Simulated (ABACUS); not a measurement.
# ZrGeTe under changes of volume

One of the cells (21.420 Å³/atom); the others are scaled copies at fixed shape and fractional positions:

```xyz
6
Lattice="3.8660 0.0000 0.0000 0.0000 3.8660 0.0000 0.0000 0.0000 8.5990" Properties=species:S:1:pos:R:3 pbc="T T T"
Te    1.9330    0.0000    3.1988
Te    0.0000    1.9330    5.4002
Zr    1.9330    0.0000    6.4578
Zr    0.0000    1.9330    2.1412
Ge    1.9330    1.9330    0.0000
Ge    0.0000    0.0000    0.0000
```

```yaml
Program: ABACUS 3.10.1
Functional: PBE
Potentials_or_basis: PseudoDojo NC SR 0.4.1 PBE standard
Cutoff: 1129 eV
Density_cutoff: 4517 eV
Basis: plane waves
k_mesh: 7 × 7 × 3
Occupations: fermi-dirac, width 0.05 eV
Spin: no spin polarisation
```

```tsv
volume (Å³/atom)	energy over the lowest point (meV/atom)	pressure (GPa)	largest force (eV/Å)
20.135	?	?	?
20.563	34.23	7.7	0.628
20.992	16.97	5.2	0.555
21.420	5.90	3.0	0.487
21.848	0.43	1.1	0.428
22.277	0.00	-0.7	0.374
22.705	4.13	-2.4	0.338
```

What does the run at 20.135 Å³/atom give?

Energy over the lowest point 58.34 meV/atom; pressure 10.4 GPa; largest force 0.708 eV/Å.

Worked out: A Birch-Murnaghan fit of order 3 (a polynomial in V^(-2/3)) to the other rows has its minimum at 22.10 Å³/atom with B0 = V·E''(V) = 92 GPa and B' = 4.2 at fixed shape and positions, which overstates the stiffness. It gives 58.30 meV/atom at 20.135 Å³/atom, against the run's 58.34, and -dE/dV = 10.4 GPa, against 10.4.

Energies are extrapolated to zero smearing.

Caveats: there are fewer bands than atomic start orbitals, so a level may be missed at k points of high symmetry.

Time and hardware: 7 timed runs behind this (PBE equation of state; inputs of 6 atoms) needed 23 to 25 s of wall time each (median 24 s), on 4 MPI ranks of AMD EPYC 9R45 (Zen 5). Launch command: `OMP_NUM_THREADS=1 mpirun -np 4 abacus > log`. The hosts were shared with other jobs.
